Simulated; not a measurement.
# MoN: from the listed structure to its properties, part 2 of 4

This session takes MoN and sets out to relax cell and atoms, compute bands, density of states and charges and see how the gap depends on the functional.

DFT PBE, scalar-relativistic, plane waves, PAW. Steps at another level of theory say so in their titles or inputs.

## 4. Changing settings: ecutwfc 51.4 Ry, mp_grid.grid [9, 9, 4]

input.yaml reads:

```yaml
crystal:
  lattice:
    - [2.8592079902, 0.0, 0.0]
    - [-1.4296039951, 2.4761467542, 0.0]
    - [0.0, 0.0, 5.6847197007]
  atoms:
    - { symbol: Mo, position: [0.0, 0.0, 0.0] }
    - { symbol: Mo, position: [0.0, 0.0, 0.5] }
    - { symbol: "N", position: [0.6666666667, 0.3333333333, 0.25] }
    - { symbol: "N", position: [0.3333333333, 0.6666666667, 0.75] }
basis:
  ecutwfc: "51.4 Ry"
kpoints:
  mp_grid: { grid: [9, 9, 4] }
hamiltonian:
  xc: pbe
scf:
  occupations: { method: gaussian, width: 0.1 }
output:
  forces: true
  eigenvalues: true
  stress: true
```

Launch:

```console
$ dft run input.yaml --threads 1 --pin off --max-ram 2560MiB --backend cpu --events-out ev --progress --plain --runs-dir out
```

Log, cut to the lines that bear on the results:

```text
Warning: RAYON_NUM_THREADS=1 ignored (pool sized by the plan → 1); use --threads N
[...]
Pseudopotentials: kind: paw
Pseudopotential: Mo, paw, valence charge 14, recommended cutoff 420 eV (normal), Mo.paw
Pseudopotential: N, paw, valence charge 5, recommended cutoff 420 eV (normal), N.paw
Functional definition: PBE
[...]
Crystal: 4 atoms, lattice volume = 40.247 Å³
[...]
  atom   1  Mo     0.00000000    -0.00000000     0.00000000
  atom   2  Mo    -0.00000000    -0.00000000     0.00000000
  atom   3  N      0.00000000     0.00000000     0.00000000
  atom   4  N     -0.00000000    -0.00000000     0.00000000
[...]
--- Stress (GPa, compression-positive) ---
        0.170227       0.000000       0.000000
        0.000000       0.170227       0.000000
        0.000000       0.000000      -0.313217
  P = ⅓ Tr σ = 0.0091 GPa (0.091 kbar)
--- Band table (eV; the first three rows and the last of 36) ---
[... band rows left out ...]
[...]
```

It took 1.6 s on 1 thread of Intel Xeon 6975P-C (Granite Rapids), shared host; peak memory 0.41 GiB.

```tsv
run	ending	energy change	pressure (GPa)	gap (eV)	force (eV/Å)	cycles	time
step 3	converged	0	0.0	0.00	0.00	-	35 s
variant	converged	-1.9 meV/atom	0.0	0.00	0.00	6	1.6 s
```

Changing the cutoff and k-point mesh moves the energy by -1.9 meV/atom. More than one kind of setting changed, and this run alone doesn't tell their shares apart.

## 5. Bands, states and charges

input.yaml reads:

```yaml
crystal:
  lattice:
    - [2.8592079902, 0.0, 0.0]
    - [-1.4296039951, 2.4761467542, 0.0]
    - [0.0, 0.0, 5.6847197007]
  atoms:
    - { symbol: Mo, position: [0.0, 0.0, 0.0] }
    - { symbol: Mo, position: [0.0, 0.0, 0.5] }
    - { symbol: "N", position: [0.6666666667, 0.3333333333, 0.25] }
    - { symbol: "N", position: [0.3333333333, 0.6666666667, 0.75] }
basis:
  ecutwfc: 420
kpoints:
  mp_grid: { grid: [18, 18, 8] }
  band_path:
    path:
      - [[0.0, 0.0, 0.0], [0.5, 0.0, 0.0], [0.33333333, 0.33333333, 0.0], [0.0, 0.0, 0.0], [0.0, 0.0, 0.5], [0.5, 0.0, 0.5], [0.33333333, 0.33333333, 0.5], [0.0, 0.0, 0.5]]
      - [[0.5, 0.0, 0.5], [0.5, 0.0, 0.0]]
      - [[0.33333333, 0.33333333, 0.5], [0.33333333, 0.33333333, 0.0]]
    npoints: 14
hamiltonian:
  xc: pbe
scf:
  occupations: { method: gaussian, width: 0.1 }
  n_extra_bands: 10
output:
  forces: true
  stress: true
  eigenvalues: true
  populations: true
  dos: { projected: true, de: 0.02, nscf_kmesh: { grid: [27, 27, 12] } }
  bader: true
  write_density: true
  write_potential: true
  elf: true
  volumetric_format: npy
```

Launch:

```console
$ dft run input.yaml --threads 1 --pin off --max-ram 2560MiB --backend cpu --events-out ev --progress --plain --runs-dir out
```

Log:

```text
Warning: RAYON_NUM_THREADS=1 ignored (pool sized by the plan → 1); use --threads N
scf.n_extra_bands = 10 over 19 filled bands (N_el = 38.0): the run solves 29 bands
Engine: dft, x86_64-unknown-linux-gnu
Pseudopotentials: kind: paw
Pseudopotential: Mo, paw, valence charge 14, recommended cutoff 420 eV (normal), Mo.paw
Pseudopotential: N, paw, valence charge 5, recommended cutoff 420 eV (normal), N.paw
Functional definition: PBE
  parameter kappa = 0.804
  parameter beta = 0.06672455060314922
  exchange = pbe_x(kappa = kappa, mu = beta*pi^2/3)
  correlation = pbe_c(beta = beta)
Crystal: 4 atoms, lattice volume = 40.247 Å³
Basis set: ecut = 420 eV, 799 PW (Γ), exchange–correlation on 40×40×80 points (8 copies of the dense FFT grid, shifted against one another)
Bands: 29, of which v1, the nominal top of the filled ones, is band 19 counted from 1 (18 counted from 0)
Symmetry: 24 space group operations
Space group: P63/mmc (ITA 194), of the structure as read, at distance tolerance 3.4e-5 Å
k-points: 185 of 2592
Non-local potential: Mo, projectors of the file, l = 0: 3, l = 1: 2, l = 2: 2, l = 3: 1
Non-local potential: N, projectors of the file, l = 0: 2, l = 1: 2, l = 2: 1
PAW form: soft (Blöchl's): semilocal exchange-correlation on the pseudo side does not see the compensation charge
PAW one-centre angular grid: Mo, 590 points (default); XC on 64 Gauss nodes
PAW one-centre angular grid: N, 110 points (default); XC on 64 Gauss nodes
Initial density: superposition of atomic densities (neutral atoms: chi_scale 0, normalization atom), corrected by the library's trained network
Initial wavefunctions: pseudopotential atomic-orbital guess
Functional: x = pbe(κ = 0.804, μ = 0.2195149727645171), c = pbe(β = 0.06672455060314922)
SCF iter   1: F=—  HF=-10681.623047 eV  |F-HF|=—  |Δ(HF+E_count)|=         —  Δρ=5.16e-3  dr2=1.04e-2  ethr=1.77e-3  ⟨swp⟩=5.1  Hψ=24417  notcnv=0  defer=65
preconditioner: auto → Kerker (q_TF=auto, 2.702 Å⁻¹)  [metal: Δε(μ)=0.022 eV  Ē_g=11.569 eV  σ=0.100 eV  W_gap=0.12  n_scr=10 (ndim 8)  ℏωp=27.5 eV  f_vac=0.000  D(μ)=1.96/eV (n_scr^D=22)]
SCF iter   2: F=—  HF=-10681.622232 eV  |F-HF|=—  |Δ(HF+E_count)|=   8.15e-4  Δρ=3.00e-3  dr2=3.92e-3  ethr=2.75e-5  ⟨swp⟩=1.0  Hψ=6857  notcnv=0  defer=181
SCF iter   3: F=—  HF=-10681.621783 eV  |F-HF|=—  |Δ(HF+E_count)|=   4.49e-4  Δρ=4.23e-4  dr2=4.45e-5  ethr=1.03e-5  ⟨swp⟩=2.3  Hψ=6888  notcnv=0  defer=181
SCF iter   4: F=—  HF=-10681.621809 eV  |F-HF|=—  |Δ(HF+E_count)|=   2.61e-5  Δρ=1.04e-4  dr2=4.96e-6  ethr=1.17e-7  ⟨swp⟩=2.4  Hψ=7531  notcnv=0  defer=181
SCF iter   5: F=—  HF=-10681.621808 eV  |F-HF|=—  |Δ(HF+E_count)|=   7.12e-7  Δρ=2.53e-5  dr2=1.97e-7  ethr=1.31e-8  ⟨swp⟩=2.4  Hψ=7610  notcnv=0  defer=181
SCF iter   6: F=-10681.621809 eV  HF=-10681.621809 eV  |F-HF|=1.74e-9  |Δ(HF+E_count)|=   4.40e-8  Δρ=5.39e-6  dr2=1.07e-8  ethr=2.63e-10  ⟨swp⟩=11.9  Hψ=32683  notcnv=0
SCF 1 converged in 6 iterations: F = -10681.621809 eV  dr2 = 1.07e-8
NSCF: frozen V_eff on 129 k-points
NSCF: frozen V_eff on 525 k-points
SCF converged after 6 iterations
Free energy (F): -10681.621809 eV
Harris-Foulkes:  -10681.621809 eV  (|F-HF|=1.74e-9)
Internal energy: -10681.611734 eV  (E = F + TS)
E sigma→0 (E₀):  -10681.616771 eV
Entropy (-TS):   -0.010075 eV (-2.519 meV/atom)
Fermi energy:    20.892706 eV
--- Per-component energies (eV) ---
  E_band       = -35.081956
  E_kinetic    = 1147.462903
  E_local      = -1750.219851  (includes V_loc(G=0)·N_el)
  E_nonlocal   = 375.379661
  E_hartree    = 565.153052
  E_xc         = -488.741533
  E_vxc        = -613.200598  (∫ρ·V_xc dr)
  E_paw        = -6656.210033  (= ΣΔE_a)
  E_vpaw       = -324.811313  (= ΣTr[D̂ρ^β])
  E_aug_tail   = 0.000204  (compensation charges beyond the density's cutoff)
  E_ewald      = -3874.436137
  E_smearing   = -0.010075  (= −TS)
  E_closure    = 0.000000  (closes the sum)
  Σ components = -10681.621809   (vs F -10681.621809, Δ=0.00e0)
--- Forces (eV/Å), atoms counted from 1 ---
  atom   1  Mo     0.00000000     0.00000000     0.00000000
  atom   2  Mo     0.00000000    -0.00000000     0.00000000
  atom   3  N      0.00000000     0.00000000     0.00000000
  atom   4  N     -0.00000000    -0.00000000     0.00000000
  max |Σ_I F_I| component: 3.70e-17 eV/Å
--- Stress (GPa, compression-positive) ---
       -0.000283      -0.000000       0.000000
        0.000000      -0.000283       0.000000
        0.000000       0.000000       0.000172
  P = ⅓ Tr σ = -0.0001 GPa (-0.001 kbar)
--- Band table (eV; the first three rows and the last of 185) ---
  k-point 0: bands = ["-41.1963", "-41.1154", "-15.8889", "-15.0556", "-14.7539", "-14.7539", "-14.6825", "-14.6825", "3.3506", "5.4582", "12.0780", "15.2431", "15.2431", "15.7625", "17.2778", "18.7043", "18.7043", "19.1218", "19.1218", "19.7126", "19.7126", "22.1075", "22.3463", "22.3463", "25.4376", "25.4975", "25.4975", "27.4439", "32.1651"]
  k-point 1: bands = ["-41.1932", "-41.1185", "-15.8589", "-15.0893", "-14.7512", "-14.7512", "-14.6852", "-14.6852", "3.4199", "5.3583", "12.2179", "15.3090", "15.3090", "15.5806", "17.4398", "18.1408", "18.1408", "19.6492", "19.6492", "19.7575", "19.7575", "21.8245", "22.3637", "22.3637", "25.3458", "25.3458", "25.5972", "27.5356", "31.9551"]
  k-point 2: bands = ["-41.1845", "-41.1273", "-15.7728", "-15.1842", "-14.7435", "-14.7435", "-14.6930", "-14.6930", "3.6199", "5.0881", "12.6065", "15.1213", "15.5055", "15.5055", "17.4459", "17.4459", "17.8684", "19.8851", "19.8851", "20.1634", "20.1634", "21.1103", "22.5050", "22.5050", "24.9204", "24.9204", "26.0334", "27.6809", "31.5423"]
  k-point 184: bands = ["-40.9993", "-40.9993", "-15.4183", "-15.4183", "-15.4027", "-15.4027", "-15.2488", "-15.2488", "5.3623", "5.3623", "13.1504", "13.1504", "14.6594", "14.6594", "15.0909", "15.0909", "19.2740", "19.2740", "22.1030", "22.1030", "22.3934", "22.3934", "22.9656", "22.9656", "27.1461", "27.1461", "32.6911", "32.6911", "32.9709"]
--- Löwdin populations: 4 sites ---
  site symbol       q [e]
     0     Mo     13.3096
     1     Mo     13.3096
     2      N      5.6238
     3      N      5.6238
  spilling = 0.003507 (of n_electrons = 38.000000)
--- Bader charges: 4 sites ---
  site symbol  charge [e]  shift [e]
     0     Mo      1.4176     0.0001
     1     Mo      1.4176     0.0001
     2      N     -1.4176     0.0001
     3      N     -1.4176     0.0001
  estimated error of the sums over rays = 5.5e-4 e
```

Wall time 33 s (1 thread of Intel Xeon 6975P-C (Granite Rapids), shared host); peak memory 0.63 GiB.

Site by site:

```tsv
atom	Löwdin electrons	Bader charge (e)	Bader volume (Å³)
Mo1	13.31	+1.42	11.1
Mo2	13.31	+1.42	11.1
N3	5.62	-1.42	9.1
N4	5.62	-1.42	9.1
```

From bands.tsv, the levels nearest the Fermi level at the path's corners, in eV from the Fermi level:

| point | band 15 | band 16 | band 17 | band 18 | band 19 | band 20 | band 21 | band 22 |
| --- | --- | --- | --- | --- | --- | --- | --- | --- |
| Γ | -3.62 | -2.19 | -2.19 | -1.77 | -1.77 | -1.18 | -1.18 | 1.22 |
| M | -4.74 | -4.35 | -3.03 | -2.97 | 0.66 | 2.21 | 2.24 | 2.60 |
| K | -6.45 | -4.02 | -1.08 | -1.08 | -0.27 | -0.27 | 0.42 | 2.46 |
| Γ | -3.62 | -2.19 | -2.19 | -1.77 | -1.77 | -1.18 | -1.18 | 1.22 |
| A | -4.63 | -4.63 | -1.59 | -1.59 | -0.63 | -0.63 | -0.63 | -0.63 |
| L | -5.01 | -5.01 | -3.09 | -3.09 | 2.21 | 2.21 | 2.34 | 2.34 |
| H | -5.80 | -5.80 | -1.62 | -1.62 | 1.21 | 1.21 | 1.50 | 1.50 |
| A | -4.63 | -4.63 | -1.59 | -1.59 | -0.63 | -0.63 | -0.63 | -0.63 |
| L | -5.01 | -5.01 | -3.09 | -3.09 | 2.21 | 2.21 | 2.34 | 2.34 |
| M | -4.74 | -4.35 | -3.03 | -2.97 | 0.66 | 2.21 | 2.24 | 2.60 |
| H | -5.80 | -5.80 | -1.62 | -1.62 | 1.21 | 1.21 | 1.50 | 1.50 |
| K | -6.45 | -4.02 | -1.08 | -1.08 | -0.27 | -0.27 | 0.42 | 2.46 |

Counts of states by energy window (eV from the Fermi level), total and by projection:

```csv
from,to,total,Mo 4d,N 2p
-8,-7,2.86,1.06,1.55
-7,-6,2.50,0.91,1.45
-6,-5,3.43,1.28,2.00
-5,-4,2.29,0.85,1.35
-4,-3,0.99,0.50,0.45
-3,-2,2.12,1.65,0.40
-2,-1,1.45,1.27,0.15
-1,0,1.67,1.31,0.30
0,1,2.25,1.80,0.36
1,2,2.56,2.07,0.35
2,3,3.65,2.86,0.52
3,4,2.09,1.21,0.51
4,5,1.95,1.05,0.67
5,6,1.44,0.72,0.55
```

A further 21 or so states lie below the table's range.

Density in a lattice plane of the grid's cell (edges 2.86 and 5.68 Å, at 0.000 of the third edge), which holds Mo.

Ten even steps from '0' (0.30 e/Å³) to '9' (6.52 e/Å³):
```
996200000269
653100000135
110000000001
000000000000
000000000000
000000000000
110000000001
653100000135
996200000269
997300000379
996200000269
653100000135
110000000001
000000000000
000000000000
000000000000
110000000001
653100000135
996200000269
997300000379
```
Columns run along the first of these edges and rows up along the second, over one cell in 12 and 20 even steps from the bottom left corner. Atoms in the plane (fractional): Mo at (0.00, 0.00), Mo at (0.00, 0.50).

ELF in the same plane.

Ten even steps from '0' (0.18) to '9' (0.75):
```
689610101698
996201210269
541014541014
000257775200
001368886310
000157775100
531014541013
996201210269
689610101698
159820102895
689610101698
996201210269
531014541013
000157775100
001368886310
000257775200
541014541014
996201210269
689610101698
159820102895
```
Columns run along the first of these edges and rows up along the second, over one cell in 12 and 20 even steps from the bottom left corner. Atoms in the plane (fractional): Mo at (0.00, 0.00), Mo at (0.00, 0.50).

Both are smooth fields of the valence electrons: close to the nuclei they are not physical.

The highest ELF values outside the cores: 0.83 in the shell around N, 0.7 Å from N.

## 6. Changed: xc revpbe, ecutwfc left out

input.yaml reads:

```yaml
crystal:
  lattice:
    - [2.8592079902, 0.0, 0.0]
    - [-1.4296039951, 2.4761467542, 0.0]
    - [0.0, 0.0, 5.6847197007]
  atoms:
    - { symbol: Mo, position: [0.0, 0.0, 0.0] }
    - { symbol: Mo, position: [0.0, 0.0, 0.5] }
    - { symbol: "N", position: [0.6666666667, 0.3333333333, 0.25] }
    - { symbol: "N", position: [0.3333333333, 0.6666666667, 0.75] }
kpoints:
  mp_grid: { grid: [18, 18, 8] }
hamiltonian:
  xc: revpbe
scf:
  occupations: { method: gaussian, width: 0.1 }
output:
  forces: true
  eigenvalues: true
  stress: true
```

Launch:

```console
$ dft run input.yaml --threads 1 --pin off --max-ram 2560MiB --backend cpu --events-out ev --progress --plain --runs-dir out
```

Log, cut to the lines that bear on the results:

```text
Warning: RAYON_NUM_THREADS=1 ignored (pool sized by the plan → 1); use --threads N
[...]
Pseudopotentials: kind: paw
Pseudopotential: Mo, paw, valence charge 14, recommended cutoff 420 eV (normal), Mo.paw
Pseudopotential: N, paw, valence charge 5, recommended cutoff 420 eV (normal), N.paw
Functional definition: revPBE
[...]
Crystal: 4 atoms, lattice volume = 40.247 Å³
[...]
  atom   1  Mo    -0.00000000    -0.00000000     0.00000000
  atom   2  Mo     0.00000000    -0.00000000    -0.00000000
  atom   3  N     -0.00000000     0.00000000     0.00000000
  atom   4  N     -0.00000000    -0.00000000     0.00000000
[...]
--- Stress (GPa, compression-positive) ---
        3.224715       0.000000       0.000000
        0.000000       3.224715       0.000000
        0.000000       0.000000       3.677218
  P = ⅓ Tr σ = 3.3755 GPa (33.755 kbar)
--- Band table (eV; the first three rows and the last of 185) ---
[... band rows left out ...]
[...]
```

Wall time 3.7 s (1 thread of Intel Xeon 6975P-C (Granite Rapids), shared host); peak memory 0.46 GiB.

```tsv
run	ending	energy change	pressure (GPa)	gap (eV)	force (eV/Å)	cycles	time
step 5	converged	-	0.0	0.00	0.00	6	33 s
variant	converged	not comparable	3.4	0.00	0.00	6	3.7 s
```

After a change of functional the difference of the totals has no physical meaning; the pressure goes from 0.0 to 3.4 GPa. At this fixed cell a higher pressure means that this functional prefers a larger volume than the reference.

(Continued in part 3 of 4.)
